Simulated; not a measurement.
The system is NiI2.

```
I Ni
1.0
     1.94600    1.12352    6.54467
    -1.94600    1.12352    6.54467
     0.00000   -2.24705    6.54467
I Ni
2 1
Direct
  0.75000 0.75000 0.75000
  0.25000 0.25000 0.25000
  0.00000 0.00000 0.00000
```

* Program: an electronic-structure code
* Task: relaxation of cell and atoms
* Functional: PBE
* Dispersion: D4
* Potentials or basis: built-in PAW
* Cutoff: 420 eV (not typed: the program's choice for these potentials)
* k mesh: 8 × 8 × 8
* Occupations: fermi-dirac, width 0.05 eV
* Spin: collinear spin, ferromagnetic start
* Starting moments: [0.0, 0.0, 1.0] μB

At the start: volume 28.62 Å³/atom.

Task: How do energy, volume and symmetry change on relaxing?

Result: It ends after 6 steps and the volume is 28.34 Å³/atom (-1.0 %); space group R-3m (No. 166, to 0.05 Å); moment 1.97 μB per cell.

The path:
| step | energy change (eV) | largest force (eV/Å) | volume (Å³) |
| --- | --- | --- | --- |
| 1 | 0.0000 | 0.8008 | 85.85 |
| 2 | -0.0567 | 0.5657 | 87.01 |
| 3 | -0.0998 | 0.0532 | 85.63 |
| 4 | -0.1006 | 0.0069 | 85.19 |
| 5 | -0.1006 | 0.0001 | 85.02 |
| 6 | -0.1005 | 0.0000 | 85.02 |

Final structure:
```
CELL_PARAMETERS angstrom
1.94943 1.12550 6.45862
-1.94943 1.12550 6.45862
0.00000 -2.25101 6.45862
ATOMIC_POSITIONS crystal
I 0.74461 0.74461 0.74461
I 0.25539 0.25539 0.25539
Ni 0.00000 0.00000 0.00000
```

Caveat: the plane-wave basis is chosen anew once the cell has moved, so the energies of steps on either side of that aren't comparable.

The PBE+D4 cell relaxation behind this (3 atoms in its input) took 2.3 min of wall time on 2 threads of Intel Xeon at 2.5 GHz (Skylake/Cascade Lake), with a peak memory of 0.6 GiB. Launch command: `dft run input.yaml --threads 2 --pin off --max-ram 5632MiB --backend cpu --events-out ev --progress --plain --runs-dir out`. The host was shared, and the program was a development build.
